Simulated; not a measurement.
A 3-atom cell of Rb₂O (R-3m) from a materials database, relaxed with r2SCAN, was run in a PAW code under altered settings. All numbers are computed, without spin polarisation but where a row says otherwise.

```xyz
3
Lattice="2.3830 1.3758 3.9051 -2.3830 1.3758 3.9051 0.0000 -2.7517 3.9051" Properties=species:S:1:pos:R:3 pbc="T T T"
Rb    0.0000    0.0000    2.9284
Rb    0.0000    0.0000    8.7870
O     0.0000    0.0000    0.0000
```

The base run's other keys:
```yaml
kpoints:
  mp_grid: { grid: [4, 4, 4] }
hamiltonian:
  xc: pbe
scf:
  occupations: { method: fixed }
  n_extra_bands: 4
```

It takes 6 iterations with 1459 plane waves at 420 eV and 13 k points, and leaves a mean stress of +1.37 GPa. The gap over this mesh is 1.488 eV. It ran on 4 threads of Arm Neoverse N1 (shared host).

Outcomes, with energy and stress as changes against the base:
```csv
setting,outcome,ΔF (meV/atom),Δ mean stress (GPa),gap on the mesh (eV),iterations,wall time
scf.mixing.preconditioner: resta,converged,0.0,0.00,1.488,7,0.91 s
accuracy: high,converged,0.0,0.00,1.488,8,1.1 s
basis.ecutrho_ratio: 8,converged,0.0,0.00,1.488,6,1 s
hamiltonian.xc: r2scan (cutoff then 500 eV),converged,–,-1.37,1.823,7,2.4 s
hamiltonian.pseudopotentials: nc (cutoff then 1240 eV),"converged, warned",–,-0.01,1.489,10,3.8 s
scf.mixing.ndim: 30,converged,0.0,0.00,1.488,6,0.87 s
scf.occupations: fermi_dirac 0.05,converged,0.0,0.00,1.488,6,0.88 s
basis.ecutwfc: 350,"converged, warned",+29,+0.02,1.486,6,0.71 s
basis.ecutwfc: 300,"converged, warned",+151,+0.03,1.493,7,0.7 s
scf.occupations: methfessel_paxton 0.05,converged,0.0,0.00,1.488,6,0.88 s
"kpoints.mp_grid.grid: [3, 3, 3]",converged,+1.9,+0.01,1.624,7,0.68 s
```
A dash marks a value that wasn't obtained or can't be compared. Stress is positive in compression. The base took 0.87 s.

- hamiltonian.xc: r2scan. The cutoff follows the functional, from 420 to 500 eV. The mean stress moves by -1.37 GPa and the gap on the mesh by +0.335 eV (to 1.823). It's another functional on the same cell, so totals aren't comparable.
- hamiltonian.pseudopotentials: nc. Another set of potentials replaces the default one; the cutoff becomes 1240 eV and the cell holds 24 electrons (base 24). Stress and gap stay as in the base. Totals and absolute levels hang on the potentials; gap and stress can be compared. Warned: metallic iterate.
- basis.ecutwfc: 350. 1139 plane waves in place of 1459. The free energy moves by +29 meV an atom, the mean stress by +0.02 GPa and the gap on the mesh by -0.002 eV (to 1.486). The basis is too small: these are errors of the cutoff. Warned: cutoff below recommended.
- basis.ecutwfc: 300. 905 plane waves in place of 1459. The free energy moves by +151 meV an atom, the mean stress by +0.03 GPa and the gap on the mesh by +0.005 eV (to 1.493). The basis is too small: these are errors of the cutoff. Warned: cutoff below recommended.
- kpoints.mp_grid.grid: [3, 3, 3]. The free energy moves by +1.9 meV an atom, the mean stress by +0.01 GPa and the gap on the mesh by +0.136 eV (to 1.624). The gap changes mostly because other points are sampled; a mesh that misses a band edge overestimates it. The mesh is too coarse.

Within 1 meV an atom, 0.1 GPa and 0.005 eV of the base stay: scf.mixing.preconditioner: resta; accuracy: high; basis.ecutrho_ratio: 8; scf.mixing.ndim: 30; scf.occupations: fermi_dirac 0.05; scf.occupations: methfessel_paxton 0.05.
